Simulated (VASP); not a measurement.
## ZnAu: single point with PBEsol

The system is ZnAu.

```xyz
2
Lattice="3.3288 0.0000 0.0000 0.0000 3.3288 0.0000 0.0000 0.0000 3.3288" Properties=species:S:1:pos:R:3 pbc="T T T"
Zn    1.6644    1.6644    1.6644
Au    0.0000    0.0000    0.0000
```

The cell isn't the ideal one: Cd replaced by Zn, lengths x 0.953, strained and moved within the space group.

```yaml
Program: VASP 6.6.1
Task: single point
Functional: PBEsol
Potentials_or_basis: VASP PAW PBE potentials, release 64 (Zn, Au)
Cutoff: 520 eV
k_mesh: 6 × 6 × 6
Occupations: gaussian, width 0.1 eV
Spin: no spin polarisation
Dipole_correction: no
Further_INCAR_settings: ALGO = Fast; EDIFF = 1e-06; NBANDS = 18
```

```
Pressure               : -15.8 GPa
Band gap on the k mesh : none (metal or under the smearing width)
```

Levels at points of the mesh, in eV from the Fermi level:
| k point | band 7 | band 8 | band 9 | band 10 | band 11 | band 12 | band 13 | band 14 | band 15 | band 16 |
| --- | --- | --- | --- | --- | --- | --- | --- | --- | --- | --- |
| (0.00, 0.00, 0.00) | -4.73 | -4.73 | -3.39 | -3.39 | -3.39 | 4.77 | 4.77 | 4.77 | 6.91 | 11.05 |
| (0.50, 0.00, 0.00) | -4.85 | -4.84 | -4.22 | -4.22 | -3.47 | -2.27 | 9.86 | 9.86 | 10.12 | 10.16 |
| (0.50, 0.50, 0.00) | -4.45 | -3.70 | -3.70 | -2.91 | -1.30 | -1.30 | 0.34 | 1.63 | 9.52 | 12.03 |
| (0.50, 0.50, 0.50) | -5.35 | -5.35 | -2.88 | -2.88 | 0.95 | 2.64 | 3.62 | 3.62 | 3.62 | 5.17 |

Wall time 13 s on 1 thread of Intel(R) Xeon(R) 6975P-C (Granite Rapids) (shared host), peak memory 0.14 GiB.

Caveat: so large a pressure means that the cell lies far from this level's equilibrium, or that cutoff or potentials fall short; the potentials were made for another functional, which shifts forces and pressure; the cell was measured hot, at 673 K. The run has no spin-orbit coupling, so splittings on Au are missing.
